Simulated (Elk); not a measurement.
**Band structure of Ir**

```
Ir
1.0
     2.75138    0.00000    0.00000
    -1.37569    2.38276    0.00000
     0.00000    0.00000    4.46229
Ir
2
Direct
  0.66667 0.33333 0.75000
  0.33333 0.66667 0.25000
```

Atoms are numbered in the order listed.

The cell is the one relaxed in the Materials Project (mp-2647032), not relaxed further here; entries there can be hypothetical.

Spin–orbit coupling is left out, though it moves levels of the heavy atoms by tenths of an eV or more.

Level of theory: DFT, PBE, all-electron APW+lo, Dirac cores, scalar-relativistic bands in Elk 11.2.3 with local patches.

Settings: a Γ-centred 14×14×8 k mesh, Fermi–Dirac smearing of 0.0544 eV, R·Kmax = 8 on the mean sphere radius, lmax = 10, no spin polarisation; no run of a second program bears this one out, and levels, gaps and moments can depend on Elk's basis and start.

Points in fractions of the reciprocal vectors of this cell: Γ (0, 0, 0), M (0.5, 0, 0), K (0.333, 0.333, 0), A (0, 0, 0.5), L (0.5, 0, 0.5), H (0.333, 0.333, 0.5). The path joins them by straight lines in the order Γ–M–K–Γ–A–L–H–A–L; legs that retrace an earlier one aren't tabulated. Energies are in eV from the Fermi level.

Question: Is there a gap?

Answer: none: bands cross the Fermi level, a metal.

Question: List the levels between -14 and 8 eV at the symmetry points.

Answer: 
Γ: -10.91, -7.87, -3.78, -3.67 (×2), -3.04 (×2), -2.28 (×2), -0.77, 0.25 (×2), 6.78
M: -7.27, -7.18, -6.61, -3.94, -3.42, -3.33, -2.86, 0.69, 0.94, 1.09, 2.85, 4.26, 7.98
K: -6.55, -5.64 (×2), -4.92, -4.06 (×2), -2.32, -0.04 (×2), 0.30, 4.33 (×2), 5.88
A: -8.72 (×2), -4.25 (×2), -3.79 (×4), -0.46 (×4)
L: -7.51 (×2), -5.73 (×2), -2.04 (×2), -0.93 (×2), 0.93 (×2), 1.96 (×2), 7.38 (×2)
H: -6.06 (×2), -5.23 (×2), -3.99 (×2), -2.29 (×2), 0.30 (×2), 6.94 (×2), 7.53 (×2)

Timing: the Elk run behind this (2 atoms in its input) took 2.8 min on one thread (processor not recorded).
